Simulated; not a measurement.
## Single run: KLuS2

Run with:

```bash
dft run input.yaml --threads 1 --pin off --max-ram 2560MiB --backend cpu --events-out ev --progress --plain --runs-dir out
```

input.yaml:

```yaml
crystal:
  lattice:
    - [3.97489, 0.0, 0.0]
    - [-1.987445, 3.442362, 0.0]
    - [-1.987445, 1.147454, 7.338127]
  atoms:
    - { symbol: Lu, position: [0.5, 0.5, 0.5] }
    - { symbol: K, position: [0.0, 0.0, 0.0] }
    - { symbol: S, position: [0.23369, 0.76631, 0.70107] }
    - { symbol: S, position: [0.76631, 0.23369, 0.29893] }
  symmetry: { tolerance: 0.0003 }
kpoints:
  mp_grid: { grid: [5, 5, 5], shift: [0, 0, 0] }
magnetization:
  spin_polarized: false
scf:
  occupations: { method: fermi_dirac, width: 0.013 }
hamiltonian:
  pseudopotentials: { kind: paw }
  xc: pbe
basis:
  ecutwfc: 420
  ecutrho_ratio: 8
output:
  forces: true
  stress: true
  eigenvalues: true
```

Origin of the cell: a database entry, scaled a little.

Output (shortened):

```
SCF iter   1: F=—  HF=-18081.761653 eV  Δρ=6.06e-4  dr2=3.94e-4
SCF iter   2: F=—  HF=-18081.759850 eV  Δρ=4.51e-4  dr2=1.37e-4  defer=19
SCF iter   3: F=—  HF=-18081.759625 eV  Δρ=2.40e-4  dr2=6.09e-5
SCF iter   4: F=—  HF=-18081.759660 eV  Δρ=7.58e-5  dr2=4.08e-6
SCF iter   5: F=—  HF=-18081.759658 eV  Δρ=4.09e-5  dr2=1.05e-6
SCF iter   6: F=—  HF=-18081.759657 eV  Δρ=1.56e-5  dr2=1.22e-7
SCF iter   7: F=-18081.759656 eV  HF=-18081.759656 eV  Δρ=2.80e-6  dr2=5.66e-9
SCF 1 converged in 7 iterations: F = -18081.759656 eV  dr2 = 5.66e-9
SCF converged after 7 iterations
Free energy (F): -18081.759656 eV
Harris-Foulkes:  -18081.759656 eV  (|F-HF|=3.49e-9)
Internal energy: -18081.759656 eV  (E = F + TS)
E sigma→0 (E₀):  -18081.759656 eV
Fermi energy:    8.028336 eV
--- Per-component energies (eV) ---
  E_band       = -201.349671
  E_kinetic    = 887.227385
  E_local      = -9589.696105  (includes V_loc(G=0)·N_el)
  E_nonlocal   = 645.003962
  E_hartree    = 4070.672191
  E_xc         = -549.832209
  E_vxc        = -600.975201  (∫ρ·V_xc dr)
  E_paw        = -9355.876860  (= ΣΔE_a)
  E_vpaw       = 315.748714  (= ΣTr[D̂ρ^β])
  E_aug_tail   = 0.000006  (compensation charges beyond the density's cutoff)
  E_ewald      = -4189.258026
  E_smearing   = -0.000000  (= −TS)
  Σ components = -18081.759656   (vs F -18081.759656, Δ=0.00e0)
--- Forces (eV/Å), atoms counted from 1 ---
  atom   1  Lu     0.000000     0.000000     0.000000
  atom   2  K      0.000000    -0.000000     0.000000
  atom   3  S     -0.000000     0.000000    -0.148592
  atom   4  S      0.000000    -0.000000     0.148592
  max |Σ_I F_I| component: 1.16e-18 eV/Å
--- Stress (GPa, compression-positive) ---
       -0.206727      -0.000000      -0.000000
        0.000000      -0.206727       0.000000
       -0.000000       0.000000      -0.262532
  P = ⅓ Tr σ = -0.2253 GPa (-2.253 kbar)
```

Caveats: no spin-orbit coupling, though heavy elements are present.

The run took 3.4 s on 1 thread of Arm Neoverse V2, with other jobs on the host, peak memory 0.45 GiB, from the program's own first density.
